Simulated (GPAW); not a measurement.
The system is Ti2Co.

```
Co Ti
1.0
     0.00000    3.36500    3.36500
     3.36500    0.00000    3.36500
     3.36500    3.36500    0.00000
Co Ti
2 4
Cartesian
  5.0475 5.0475 5.0475
  3.3650 3.3650 3.3650
  2.5238 0.8413 2.5238
  2.5238 2.5238 0.8413
  0.8413 2.5238 2.5238
  0.8413 0.8413 0.8413
```

| Property | Result |
| --- | --- |
| Program | GPAW 26.7.0 |
| Task | relaxation of cell and atoms |
| Functional | PBEsol |
| Dispersion | D3(BJ) |
| Potentials or basis | PAW data sets generated in the run's folder for this functional |
| Cutoff | 600 eV |
| Basis | pw |
| k mesh | 5 × 5 × 5 |
| Occupations | fermi-dirac, width 0.05 eV |
| Spin | collinear spin, ferromagnetic start |
| Starting moments | [2.0, 2.0, 1.0, 1.0, 1.0, 1.0] μB |

At the start: pressure 8.4 GPa; volume 12.70 Å³/atom.

Task: How do energy, volume and symmetry change on relaxing?

Result: Over 4 steps the energy falls by 22.3 meV/atom and the volume is 13.41 Å³/atom (+5.5 %); space group Fd-3m (No. 227, to 0.05 Å); moment 1.68 μB per cell.

The path:
| step | energy change (eV) | largest force (eV/Å) | pressure (GPa) | volume (Å³) |
| --- | --- | --- | --- | --- |
| 1 | 0.0000 | 0.0000 | 8.36 | 76.21 |
| 2 | -0.0206 | 0.0000 | 7.55 | 76.57 |
| 3 | -0.1316 | 0.0000 | 0.38 | 80.22 |
| 4 | -0.1336 | 0.0000 | 0.02 | 80.43 |

Final structure:
```yaml
crystal:
  lattice:
    - [0.00000, 3.42609, 3.42609]
    - [3.42609, 0.00000, 3.42609]
    - [3.42609, 3.42609, 0.00000]
  atoms:
    - { symbol: Co, position: [0.75000, 0.75000, 0.75000] }
    - { symbol: Co, position: [0.50000, 0.50000, 0.50000] }
    - { symbol: Ti, position: [0.12500, 0.62500, 0.12500] }
    - { symbol: Ti, position: [0.12500, 0.12500, 0.62500] }
    - { symbol: Ti, position: [0.62500, 0.12500, 0.12500] }
    - { symbol: Ti, position: [0.12500, 0.12500, 0.12500] }
```

Caveat: each step starts from the last one's moments, so a moment once lost doesn't come back; the real-space grid changes only in steps as the cell moves; pairwise dispersion overbinds metals, which lowers pressure and volume.

Time and hardware: the PBEsol+D3(BJ) cell relaxation behind this (6 atoms in its input) took 11 min (wall time) on one thread of Intel Xeon Platinum 8259CL (Skylake/Cascade Lake). The host was shared with other jobs, which can slow a run.
